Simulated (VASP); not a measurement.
# HgTe (P3_121) in VASP: equation of state

How stiff is HgTe in PBEsol, and what volume does it want? The cell is scaled to several volumes.

Program: VASP 6.6.1. These are calculated values, not measurements. Logs are shortened: lines on timing, memory, paths and dates and some standing lists are left out, and cuts for length are marked.

## 1. The crystal as given

The structure is trigonal, space group P3_121 (No. 152). The conventional cell has a = 4.655 Å, b = 4.655 Å, c = 10.423 Å, α = 90.00°, β = 90.00°, γ = 120.00°. Hg (site symmetry 2) is surrounded by 2 Te at 2.72 Å. Te (site symmetry 2) has 2 Hg at 2.72 Å as nearest neighbours.

Measurements of this composition are mostly on another form, of space group No. 216.

## 2. Equation of state, PBEsol, 30.65 Å³/atom (volume scaled by 0.94)

Contents of INCAR:

```
SYSTEM = HgTe
PREC = Accurate
ENCUT = 520
EDIFF = 1E-7
ISMEAR = -1
SIGMA = 0.05
LREAL = .False.
LASPH = .True.
NELM = 60
ALGO = Normal
ISIF = 2
LWAVE = .False.
LCHARG = .False.
GGA = PS
NBANDS = 36
KPAR = 2
```

Contents of KPOINTS:

```
regular mesh
0
Gamma
  7 7 3
  0 0 0
```

Contents of POSCAR:

```
HgTe
1.0
    4.5604019066      0.0000000000      0.0000000000
   -2.2802009533      3.9494239025      0.0000000000
    0.0000000000      0.0000000000     10.2104108003
Hg Te
3 3
Direct
    0.6838584700      0.0000000000      0.3333333333
    0.0000000000      0.6838584700      0.6666666667
    0.3161415300      0.3161415300      0.0000000000
    0.5144290500      0.0000000000      0.8333333333
    0.0000000000      0.5144290500      0.1666666667
    0.4855709500      0.4855709500      0.5000000000
```

Potentials or basis: VASP PAW PBE potentials, release 64 (Hg, Te).

On the command line:

```bash
cat potpaw_PBE.64/Hg/POTCAR potpaw_PBE.64/Te/POTCAR > POTCAR
mpirun -np 2 vasp_std > vasp.out
```

OUTCAR:

```text
SYSTEM = HgTe
   PREC = Accurate
   ENCUT = 520
   EDIFF = 1E-7
   ISMEAR = -1
   LREAL = .False.
   LASPH = .True.
   NELM = 60
   ISIF = 2
   GGA = PS

 Found     20 irreducible k-points:

 Following reciprocal coordinates:
            Coordinates               Weight
  0.000000  0.000000  0.000000      1.000000
  0.142857  0.000000  0.000000      6.000000
  0.285714  0.000000  0.000000      6.000000
  0.428571  0.000000  0.000000      6.000000
  0.142857  0.142857  0.000000      6.000000
  0.285714  0.142857  0.000000     12.000000
   k-points           NKPTS =     20   k-points in BZ     NKDIM =     20   number of bands    NBANDS=     36
   number of dos      NEDOS =    301   number of ions     NIONS =      6
   total plane-waves  NPLWV = 103680
   dimension x,y,z NGX =    36 NGY =   36 NGZ =   80
   dimension x,y,z NGXF=    72 NGYF=   72 NGZF=  160
   ions per type =               3   3
   NGX,Y,Z   is equivalent  to a cutoff of  13.12, 13.12, 13.03 a.u.
   NGXF,Y,Z  is equivalent  to a cutoff of  26.25, 26.25, 26.05 a.u.
 SYSTEM =  HgTe
   PREC   = accura    normal or accurate (medium, high low for compatibility)
   ISTART =      0    job   : 0-new  1-cont  2-samecut
   ICHARG =      2    charge: 1-file 2-atom 10-const
   ISPIN  =      1    spin polarized calculation?
   LNONCOLLINEAR =      F non collinear calculations
   LSORBIT =      F    spin-orbit coupling
   LASPH  =      T    aspherical Exc in radial PAW
   ENCUT  =  520.0 eV  38.22 Ry    6.18 a.u.   8.48  8.48 18.98*2*pi/ulx,y,z
   NELM   =     60;   NELMIN=  2; NELMDL= -5     # of ELM steps
   EDIFF  = 0.1E-06   stopping-criterion for ELM
   LREAL  =      F    real-space projection
   EDIFFG = 0.1E-05   stopping-criterion for IOM
   NSW    =      0    number of steps for IOM
   IBRION =     -1    ionic relax: 0-MD 1-quasi-New 2-CG
   NFREE  =      0    steps in history (QN), initial steepest desc. (CG)
   ISIF   =      2    stress and relaxation
   ISYM   =      2    0-nonsym 1-usesym 2-fastsym
   POTIM  = 0.5000    time-step for ionic-motion
   TEBEG  =    0.0;   TEEND  =   0.0 temperature during run
   PSTRESS=    0.0 pullay stress
   NELECT =      54.0000    total number of electrons
   NUPDOWN=      -1.0000    fix difference up-down
   EMIN   =  10.00;   EMAX   =-10.00  energy-range for DOS
   EFERMI =   0.00;   METHOD = LEGACY
   ISMEAR =    -1;   SIGMA  =   0.05  broadening in eV -4-tet -1-fermi 0-gaus
   EFERMI_NEDOS =   21; number of points for ismear=-14 and -15
   IALGO  =     38    algorithm
   IMIX   =      4    mixing-type and parameters
     AMIX     =   0.40;   BMIX     =  1.00
     AMIX_MAG =   1.60;   BMIX_MAG =  1.00
  volume/ion in A,a.u.               =      30.65       206.84
  Fermi-wavevector in a.u.,A,eV,Ry     =   1.088127  2.056261 16.109560  1.184019
  Thomas-Fermi vector in A             =   2.224301
   LORBIT       =      0    0 simple, 1 ext, 2 COOP (PROOUT), +10 PAW based schemes
   GGA     = PS    functional components
   LHFCALC =     F    Hartree Fock is set to
   AEXX    =    0.0000 exact exchange contribution
   IVDW    =     0    specifies the selected vdW correction
   LEPSILON=     F    determine dielectric tensor
   LRPA    =     F    only Hartree local field effects (RPA)
 non-spin polarized calculation
  energy-cutoff  :      520.00
  volume of cell :      183.90
 maximum number of plane-waves:      4994
 NGX is ok and might be reduce to    36
   NGX = 17   NGY = 17   NGZ = 37

 number of electron      54.0000004 magnetization

 Free energy of the ion-electron system (eV)
  ---------------------------------------------------
  ext. energy  EPLUGINS =         0.00000000
  ---------------------------------------------------
  free energy    TOTEN  =       -12.78558622 eV

  energy without entropy =      -12.78555832  energy(sigma->0) =      -12.78557227

 E-fermi :   4.0573     XC(G=0):  -9.5751

 val. band max:        3.7069258510   @ k =   0.0000   0.0000   0.3333
 cond. band min:       4.4306156442   @ k =   0.0000   0.0000   0.0000
 fundamental gap:      0.7236897933
 Fermi energy:         4.0572668890

 k-point     1 :       0.0000    0.0000    0.0000
  band No.  band energies     occupation
      1      -8.5976      2.00000
      2      -7.6321      2.00000
      3      -7.6321      2.00000
      4      -3.8404      2.00000
      5      -3.8404      2.00000
      6      -3.5576      2.00000
[... 28 lines left out ...]
     35       8.1600      0.00000
     36       8.9270      0.00000

 k-point     2 :       0.1429    0.0000    0.0000
  band No.  band energies     occupation
      1      -8.4904      2.00000
      2      -7.6146      2.00000
      3      -7.5835      2.00000
      4      -3.8758      2.00000
      5      -3.8596      2.00000
      6      -3.5420      2.00000
[... 28 lines left out ...]
     35       8.4221      0.00000
     36       9.0508      0.00000

 k-point     3 :       0.2857    0.0000    0.0000
  band No.  band energies     occupation
      1      -8.2159      2.00000
      2      -7.5913      2.00000
      3      -7.4696      2.00000
      4      -3.8881      2.00000
      5      -3.8486      2.00000
      6      -3.5292      2.00000
[... 28 lines left out ...]
     35       9.0593      0.00000
     36       9.5151      0.00000

 k-point     4 :       0.4286    0.0000    0.0000
  band No.  band energies     occupation
      1      -7.9309      2.00000
      2      -7.6092      2.00000
      3      -7.3769      2.00000
      4      -3.8510      2.00000
      5      -3.7974      2.00000
      6      -3.5438      2.00000
[... 28 lines left out ...]
     35       9.4934      0.00000
     36       9.9077      0.00000

 k-point     5 :       0.1429    0.1429    0.0000
  band No.  band energies     occupation
      1      -8.2986      2.00000
      2      -7.5831      2.00000
      3      -7.5139      2.00000
      4      -3.8905      2.00000
      5      -3.8616      2.00000
      6      -3.4789      2.00000
[... 28 lines left out ...]
     35       8.6532      0.00000
     36       9.2827      0.00000

 k-point     6 :       0.2857    0.1429    0.0000
  band No.  band energies     occupation
      1      -8.0105      2.00000
      2      -7.5652      2.00000
      3      -7.4289      2.00000
      4      -3.8768      2.00000
      5      -3.8287      2.00000
      6      -3.4805      2.00000
[... 28 lines left out ...]
     35       9.3165      0.00000
     36       9.7868      0.00000

 [... further k-points ...]
[... 5 lines left out ...]
  --------------------------------------------------------------------------------------
  -------------------------------------------------------------------------------------
  Total        1.3658755      1.3658755      1.6860484      0.0000000      0.0000000      0.0000000
  in kB       11.8998534     11.8998534     14.6892808      0.0000000      0.0000000      0.0000000
  external PRESSURE =      12.8296625 kB  Pullay stress =       0.0000000 kB

 VOLUME and BASIS-vectors are now :
 -----------------------------------------------------------------------------
  energy-cutoff  :      520.00
  volume of cell :      183.90
      direct lattice vectors                 reciprocal lattice vectors
     4.560401907  0.000000000  0.000000000     0.219278919  0.126600743  0.000000000
    -2.280200953  3.949423902  0.000000000     0.000000000  0.253201486  0.000000000
     0.000000000  0.000000000 10.210410800     0.000000000  0.000000000  0.097939252

 POSITION                                       TOTAL-FORCE (eV/Angst)
 -----------------------------------------------------------------------------------
      3.11867      0.00000      3.40347        -0.093425     -0.000000      0.000000
     -1.55933      2.70085      6.80694         0.046713     -0.080908     -0.000000
      0.72087      1.24858      0.00000         0.046713      0.080908      0.000000
      2.34600      0.00000      8.50868         0.479040     -0.000000      0.000000
     -1.17300      2.03170      1.70174        -0.239520      0.414861      0.000000
      1.10720      1.91773      5.10521        -0.239520     -0.414861      0.000000
 -----------------------------------------------------------------------------------
    total drift:                               -0.000001     -0.000001     -0.000000

  FREE ENERGIE OF THE ION-ELECTRON SYSTEM (eV)
  ---------------------------------------------------
  free  energy   TOTEN  =       -12.7855862155 eV

  energy  without entropy=      -12.7855583182  energy(sigma->0) =      -12.78557227
```

It took 40 s on 2 MPI ranks of Intel Xeon 6975P-C (Granite Rapids), shared host; peak memory 0.35 GiB.

Results:

```
Free energy            : -12.7856 eV
Pressure               : 1.3 GPa
Largest force          : 0.479 eV/Å
Band gap on the k mesh : 0.72 eV, indirect (least direct gap 0.89 eV)
```

Caveat: the PAW data sets were made with another functional, which shifts forces and pressure a little; spin-orbit coupling is left out, which moves the levels of the heavy elements; an odd mesh through Γ misses points on the zone boundary, where band edges often lie.

## 3. Equation of state, PBEsol, 31.30 Å³/atom (volume scaled by 0.96)

INCAR is that of step 2.

KPOINTS is that of step 2.

POSCAR, as its differences from that of step 2:

```diff
@@ -2,5 +2,5 @@
 1.0
-    4.5604019066      0.0000000000      0.0000000000
-   -2.2802009533      3.9494239025      0.0000000000
-    0.0000000000      0.0000000000     10.2104108003
+    4.5925184711      0.0000000000      0.0000000000
+   -2.2962592355      3.9772376633      0.0000000000
+    0.0000000000      0.0000000000     10.2823174708
 Hg Te
```

Potentials or basis: VASP PAW PBE potentials, release 64 (Hg, Te).

On the command line:

```bash
cat potpaw_PBE.64/Hg/POTCAR potpaw_PBE.64/Te/POTCAR > POTCAR
mpirun -np 2 vasp_std > vasp.out
```

It took 38 s on 2 MPI ranks of Intel Xeon 6975P-C (Granite Rapids), shared host; peak memory 0.35 GiB.

It converged, with:

```yaml
Free_energy: -12.8046 eV
Pressure: 0.2 GPa
Largest_force: 0.316 eV/Å
Band_gap_on_the_k_mesh: 0.69 eV, indirect (least direct gap 0.85 eV)
```

Caveat: the PAW data sets were made with another functional, which shifts forces and pressure a little; spin-orbit coupling is left out, which moves the levels of the heavy elements; an odd mesh through Γ misses points on the zone boundary, where band edges often lie.

## 4. Equation of state, PBEsol, 31.95 Å³/atom (volume scaled by 0.98)

INCAR is that of step 3.

KPOINTS is that of step 3.

POSCAR, as its differences from that of step 3:

```diff
@@ -2,5 +2,5 @@
 1.0
-    4.5925184711      0.0000000000      0.0000000000
-   -2.2962592355      3.9772376633      0.0000000000
-    0.0000000000      0.0000000000     10.2823174708
+    4.6241920132      0.0000000000      0.0000000000
+   -2.3120960066      4.0046677554      0.0000000000
+    0.0000000000      0.0000000000     10.3532322460
 Hg Te
```

On the command line:

```bash
cat potpaw_PBE.64/Hg/POTCAR potpaw_PBE.64/Te/POTCAR > POTCAR
mpirun -np 2 vasp_std > vasp.out
```

Wall time 47 s (2 MPI ranks of Intel Xeon 6975P-C (Granite Rapids), shared host); peak memory 0.35 GiB.

It converged, with:

| Item | Value |
| --- | --- |
| Free energy | -12.7992 eV |
| Pressure | -0.7 GPa |
| Largest force | 0.166 eV/Å |
| Band gap on the k mesh | 0.65 eV, indirect (least direct gap 0.81 eV) |

Caveat: the PAW data sets were made with another functional, which shifts forces and pressure a little; spin-orbit coupling is left out, which moves the levels of the heavy elements; an odd mesh through Γ misses points on the zone boundary, where band edges often lie.

## 5. Equation of state, PBEsol, 33.26 Å³/atom (volume scaled by 1.02)

INCAR is that of step 4.

KPOINTS is that of step 4.

POSCAR, as its differences from that of step 4:

```diff
@@ -2,5 +2,5 @@
 1.0
-    4.6241920132      0.0000000000      0.0000000000
-   -2.3120960066      4.0046677554      0.0000000000
-    0.0000000000      0.0000000000     10.3532322460
+    4.6862691120      0.0000000000      0.0000000000
+   -2.3431345560      4.0584281000      0.0000000000
+    0.0000000000      0.0000000000     10.4922183911
 Hg Te
```

On the command line:

```bash
cat potpaw_PBE.64/Hg/POTCAR potpaw_PBE.64/Te/POTCAR > POTCAR
mpirun -np 2 vasp_std > vasp.out
```

Run time: 48 s. Hardware: 2 MPI ranks of Intel Xeon 6975P-C (Granite Rapids), shared host; peak memory 0.36 GiB.

It converged, with:

| Quantity | Value |
| --- | --- |
| Free energy | -12.7264 eV |
| Pressure | -2.3 GPa |
| Largest force | 0.097 eV/Å |
| Band gap on the k mesh | 0.59 eV, indirect (least direct gap 0.74 eV) |

Caveat: the PAW data sets were made with another functional, which shifts forces and pressure a little; spin-orbit coupling is left out, which moves the levels of the heavy elements; an odd mesh through Γ misses points on the zone boundary, where band edges often lie.

## 6. Equation of state, PBEsol, 33.91 Å³/atom (volume scaled by 1.04)

INCAR is that of step 5.

KPOINTS is that of step 5.

POSCAR, as its differences from that of step 5:

```diff
@@ -2,5 +2,5 @@
 1.0
-    4.6862691120      0.0000000000      0.0000000000
-   -2.3431345560      4.0584281000      0.0000000000
-    0.0000000000      0.0000000000     10.4922183911
+    4.7167002836      0.0000000000      0.0000000000
+   -2.3583501418      4.0847822677      0.0000000000
+    0.0000000000      0.0000000000     10.5603515884
 Hg Te
```

Potentials or basis: VASP PAW PBE potentials, release 64 (Hg, Te).

On the command line:

```bash
cat potpaw_PBE.64/Hg/POTCAR potpaw_PBE.64/Te/POTCAR > POTCAR
mpirun -np 2 vasp_std > vasp.out
```

It took 48 s on 2 MPI ranks of Intel Xeon 6975P-C (Granite Rapids), shared host; peak memory 0.37 GiB.

The run converged. Its results:

| Item | Value |
| --- | --- |
| Free energy | -12.6641 eV |
| Pressure | -2.9 GPa |
| Largest force | 0.211 eV/Å |
| Band gap on the k mesh | 0.56 eV, indirect (least direct gap 0.71 eV) |

Caveat: the PAW data sets were made with another functional, which shifts forces and pressure a little; spin-orbit coupling is left out, which moves the levels of the heavy elements; an odd mesh through Γ misses points on the zone boundary, where band edges often lie.

## 7. Equation of state, PBEsol, 34.56 Å³/atom (volume scaled by 1.06)

INCAR is that of step 6.

KPOINTS is that of step 6.

POSCAR, as its differences from that of step 6:

```diff
@@ -2,5 +2,5 @@
 1.0
-    4.7167002836      0.0000000000      0.0000000000
-   -2.3583501418      4.0847822677      0.0000000000
-    0.0000000000      0.0000000000     10.5603515884
+    4.7467437706      0.0000000000      0.0000000000
+   -2.3733718853      4.1108006906      0.0000000000
+    0.0000000000      0.0000000000     10.6276167879
 Hg Te
```

On the command line:

```bash
cat potpaw_PBE.64/Hg/POTCAR potpaw_PBE.64/Te/POTCAR > POTCAR
mpirun -np 2 vasp_std > vasp.out
```

It took 53 s on 2 MPI ranks of Intel Xeon 6975P-C (Granite Rapids), shared host; peak memory 0.37 GiB.

Results (log left out):

```
Free energy            : -12.5872 eV
Pressure               : -3.5 GPa
Largest force          : 0.318 eV/Å
Band gap on the k mesh : 0.54 eV, indirect (least direct gap 0.68 eV)
```

Caveat: the PAW data sets were made with another functional, which shifts forces and pressure a little; spin-orbit coupling is left out, which moves the levels of the heavy elements; an odd mesh through Γ misses points on the zone boundary, where band edges often lie.

## 8. Equation of state, PBEsol

Potentials or basis: VASP PAW PBE potentials, release 64 (Hg, Te).

No new run: the results of the series are fitted here.

Results:

| Property | Result |
| --- | --- |
| Equilibrium volume | 31.47 Å³/atom |
| Bulk modulus at fixed shape and positions | 47 GPa |
| Pressure derivative of the bulk modulus | 5.3 |

Energy against volume, from the lowest point:
```csv
volume (Å³/atom),energy (meV/atom)
30.650,3.17
31.302,0.00
31.954,0.91
32.606,5.40
33.258,13.03
33.911,23.43
34.563,36.24
```

Caveat: the cell was scaled at fixed shape and fractional positions, which overstates the stiffness of a crystal with free parameters, most of all of layers and chains; the PAW data sets were made with another functional, which shifts forces and pressure a little. The run has no spin-orbit coupling, so splittings on Hg, Te are missing.
